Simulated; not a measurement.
The system is BeSe.

```
Se Be
1.0
     0.00000    2.53500    2.53500
     2.53500    0.00000    2.53500
     2.53500    2.53500    0.00000
Se Be
1 1
Cartesian
  3.8025 3.8025 3.8025
  0.0000 0.0000 0.0000
```

| Quantity | Value |
| --- | --- |
| Program | unnamed code |
| Task | relaxation of cell and atoms |
| Functional | RPBE |
| Potentials or basis | all-electron LAPW, scalar-relativistic |
| Basis error allowed | 0.001 eV/atom |
| k mesh | 9 × 9 × 9 |
| Occupations | fermi-dirac, width 0.05 eV |
| Spin | no spin polarisation |

At the start: volume 16.29 Å³/atom.

Q: Where does the relaxation end?

A: Over 5 steps the energy falls by 33.3 meV/atom and the volume is 17.82 Å³/atom (+9.4 %); space group F-43m (No. 216, to 0.05 Å).

The path:
```tsv
step	energy change (eV)	largest force (eV/Å)	volume (Å³)
1	0.0000	0.0000	32.58
2	-0.0626	0.0000	34.83
3	-0.0666	0.0000	35.54
4	-0.0667	0.0000	35.63
5	-0.0667	0.0000	35.63
```

Final structure:
```
CELL_PARAMETERS angstrom
0.00000 2.61179 2.61179
2.61179 0.00000 2.61179
2.61179 2.61179 0.00000
ATOMIC_POSITIONS crystal
Se 0.75000 0.75000 0.75000
Be 0.00000 0.00000 0.00000
```

Timing: the RPBE cell relaxation behind this (2 atoms in its input) took 65 s of wall time on one thread of AMD EPYC (Zen 3), with a peak memory of 0.29 GiB. The command was `dft run input.yaml --threads 1 --pin off --max-ram 3072MiB --backend cpu --events-out ev --progress --plain --runs-dir out`. The host was shared, so the time is rough. The program was a development build.
